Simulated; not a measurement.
Input of a run:

Contents of input.yaml:

```yaml
crystal:
  lattice:
    - [3.5280658036, 0.0, 0.0]
    - [-1.7640329018, 3.0553946121, 0.0]
    - [0.0, 0.0, 5.7730268628]
  atoms:
    - { symbol: Se, position: [0.3333333333, 0.6666666667, 0.24714899] }
    - { symbol: Se, position: [0.6666666667, 0.3333333333, 0.75285101] }
    - { symbol: Cr, position: [0.0, 0.0, 0.0], spin: 3.0 }
hamiltonian:
  xc: pbe
  pseudopotentials: { kind: paw }
magnetization:
  spin_polarized: true
kpoints:
  mp_grid: { grid: [9, 9, 5] }
scf:
  occupations: { method: gaussian, width: 0.02 }
output:
  forces: true
  stress: true
  eigenvalues: true
  write_density: true
  write_potential: true
  elf: true
  volumetric_format: npy
```

Potentials or basis: built-in PAW.

Command:

```sh
$ dft run input.yaml --threads 2 --pin off --max-ram 5632MiB --backend cpu --events-out ev --progress --plain --runs-dir out
```

Predict the band gap on the k mesh.

none (metal or under the smearing width).

Estimate the absolute moment.

3.15 μB per cell.

What does it give for the pressure?

0.3 GPa.

Predict the net moment.

2.19 μB per cell.

Forces in eV/Å, atoms in the order of the input:
```
Se   0.000  0.000  0.121
Se   0.000  0.000 -0.121
Cr   0.000  0.000  0.000
```

Caveat: this functional lacks dispersion, which binds the layers, so the pressure and a relaxed spacing across them are unreliable; a cell with one magnetic atom can't hold antiferromagnetic order, which such compounds often take. With open d or f shells a metallic result of PBE can be an artefact of self-interaction; +U or a hybrid may open a gap.

Run time: a run of the PBE single point behind this (3 atoms in its input) took 10 s (wall time) on 2 threads of Arm Neoverse V1, with a peak memory of 0.45 GiB. The host was shared, so the time is rough. The program was a development build.
